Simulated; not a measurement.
Theory: DFT, PBE, PAW with the program's default frozen-core files, scalar-relativistic.

Fixed geometries (conventional cell, sites, source; prototypes and MP cells may be hypothetical) and settings:

SrPb3: P4/mmm, a = 4.96 Å, b = 4.96 Å, c = 5.03 Å, α = 90.00°, β = 90.00°, γ = 90.00°; Sr 1a (0.000 0.000 0.000), Pb 1c (0.500 0.500 0.000), Pb 2e (0.000 0.500 0.500); COD 1523141, reported, may be off; 7×7×7 k mesh, smearing 0.03 eV, no spin
SrPb: Cmcm, a = 5.02 Å, b = 12.23 Å, c = 4.65 Å, α = 90.00°, β = 90.00°, γ = 90.00°; Sr 4c (0.000 0.132 0.250), Pb 4c (0.000 0.422 0.250); COD 1522514, reported; 9×9×9 k mesh, smearing 0.03 eV, no spin
LiPb: Pm-3m, a = 3.52 Å, b = 3.52 Å, c = 3.52 Å, α = 90.00°, β = 90.00°, γ = 90.00°; Li 1b (0.500 0.500 0.500), Pb 1a (0.000 0.000 0.000); COD 1522614, reported, may be off; 10×10×10 k mesh, smearing 0.03 eV, no spin
PbI2: R-3m, a = 4.56 Å, b = 4.56 Å, c = 20.94 Å, α = 90.00°, β = 90.00°, γ = 120.00°; Pb 3a (0.000 0.000 0.000), I 6c (0.000 0.000 0.245); COD 9009142, reported; 8×8×8 k mesh, smearing 0.02 eV, no spin

Semilocal functionals give too small gaps and can close them; gaps under 0.4 eV may also close off the mesh.

Spin–orbit coupling is left out, though it moves levels of the heavy atoms by tenths of an eV or more.

The table gives the Bader charge on Pb.

```tsv
compound	charge	gap
SrPb3 (P4/mmm, site c)	-0.42 e	none
SrPb (Cmcm)	?	none
SrPb3 (P4/mmm, site e)	-0.40 e	none
LiPb (Pm-3m)	-0.84 e	none
PbI2 (R-3m)	?	2.21 eV
```

(1) Give the missing entry: row "SrPb (Cmcm)", column "charge".

(2) Give the missing entry: row "PbI2 (R-3m)", column "charge".

Answers

(1) -1.24 e.

(2) +0.92 e.

Run times: 4 timed runs behind this (inputs of 2 to 4 atoms) took 12 to 58 s of wall time each, on one thread of Intel Xeon 6975P-C (Granite Rapids), where recorded. Launch command of the longest: `dft run input.yaml --threads 1 --pin off --max-ram 4096MiB --backend cpu --events-out ev --progress --plain --runs-dir out`. Some hosts were shared with other jobs. The program was a development build.
